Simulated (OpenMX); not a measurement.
# ZrOs: single point with PBE

The system is ZrOs.

```xyz
2
Lattice="3.2630 0.0000 0.0000 0.0000 3.2630 0.0000 0.0000 0.0000 3.2630" Properties=species:S:1:pos:R:3 pbc="T T T"
Os    0.0140    0.0094   -0.0145
Zr    1.6181    1.6867    1.6474
```

The cell isn't the ideal one: atoms moved at random, drawn with an rms of 0.05 Å.

- Program: OpenMX 3.8.5
- Task: single point
- Functional: PBE
- Potentials or basis: OpenMX 2013 PBE set, Os7.0-s3p2d2f1, Zr7.0-s3p2d2, grid cutoff 400 Ry
- k mesh: 9 × 9 × 9
- Occupations: fermi-dirac, width 0.05 eV
- Spin: no spin polarisation

* Pressure: 6.8 GPa
* Largest force: 0.572 eV/Å
* Band gap on the k mesh: none (metal or under the smearing width)
* Mulliken charges: Os -0.43; Zr +0.43 e

Forces on the atoms (eV/Å):
```
Os  -0.257  0.423  0.287
Zr   0.253 -0.426 -0.282
```

Levels at points of the mesh, in eV from the Fermi level:
| k point | band 10 | band 11 | band 12 | band 13 | band 14 | band 15 | band 16 | band 17 |
| --- | --- | --- | --- | --- | --- | --- | --- | --- |
| (0.00, 0.00, 0.00) | -5.11 | -1.52 | -1.50 | -1.50 | 2.27 | 2.29 | 5.27 | 5.27 |

Wall time 6.8 min on 1 thread of Intel(R) Xeon(R) Processor @ 2.70GHz, with other jobs on the host, peak memory 0.89 GiB.

Caveat: Mulliken charges move with the basis; the basis of atomic orbitals isn't converged, which shifts pressures, moduli and gaps. Spin-orbit coupling is left out, which matters for the levels of Os.
